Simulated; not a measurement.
The system is TiPd.

```
Pd Ti
1.0
     2.81471    0.00000    0.00000
     0.00000    2.81471    0.00000
     0.00000    0.00000    3.86576
Pd Ti
1 1
Direct
  0.50000 0.50000 0.50000
  0.00000 0.00000 0.00000
```

The cell comes from a database or a generator and needn't be the stable form of this composition.

Base run:

- Program: an electronic-structure code
- Functional: LDA
- Potentials or basis: all-electron LAPW, scalar-relativistic
- Cutoff: 253 eV
- Density cutoff: 1013 eV
- Basis error allowed: 0.001 eV/atom
- k mesh: 9 × 9 × 7
- Occupations: fermi-dirac, width 0.05 eV
- Spin: no spin polarisation

Its results: pressure -9.1 GPa.

Q: The run is repeated on the same cell with these changes: functional from LDA to r2SCAN. What comes out?

A: Pressure -0.2 GPa.

Not every run made on this cell is shown here.

Wall times with 2 atoms in the input: LDA band structure, 20 s; r2SCAN band structure, 28 s. They ran on one thread of Arm Neoverse V2. The times give a sense of scale, and aren't a controlled comparison. The hosts were shared, and the program was a development build.
